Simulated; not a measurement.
Crystal: CaHI.

```
CELL_PARAMETERS angstrom
4.07100 0.00000 0.00000
0.00000 4.07100 0.00000
0.00000 0.00000 8.94100
ATOMIC_POSITIONS crystal
I 0.50000 0.00000 0.32500
I 0.00000 0.50000 0.67500
Ca 0.50000 0.00000 0.84000
Ca 0.00000 0.50000 0.16000
H 0.50000 0.50000 0.00000
H 0.00000 0.00000 0.00000
```

Base run:

```yaml
Program: an electronic-structure code
Functional: PBEsol
Potentials_or_basis: built-in PAW
Cutoff: 420 eV
Density_cutoff: 1680 eV
k_mesh: 7 × 7 × 3
Occupations: fermi-dirac, width 0.05 eV
Spin: no spin polarisation
```

Its results: band gap on the k mesh 3.25 eV, indirect (least direct gap 3.28 eV); pressure -2.8 GPa; largest force 0.854 eV/Å.

Q: The run is repeated on the same cell with these changes: functional from PBEsol to LDA. What comes out?

A: Band gap on the k mesh 3.18 eV, indirect (least direct gap 3.21 eV); pressure -4.2 GPa; largest force 0.825 eV/Å.

LDA binds more tightly than PBEsol, so the same cell stands under less pressure.

Caveats: spin-orbit coupling is left out, which moves the levels of the heavy elements; the PAW data sets come from PBE, with cores solved anew for the run's functional, which leaves a small shift of forces and pressure; the k mesh misses the band edges, so the gap on the mesh is wider than the one along the path (some runs).

Not every run made on this cell is shown here.

Wall times with 6 atoms in the input: PBEsol band structure, 11 s on 2 threads of Intel Xeon Platinum 8375C (Ice Lake); LDA band structure, 46 s on 2 threads of Intel Xeon at 2.5 GHz (Skylake/Cascade Lake). Each time covers all that its run computed. The hosts were shared, so the times are rough. The program was a development build.
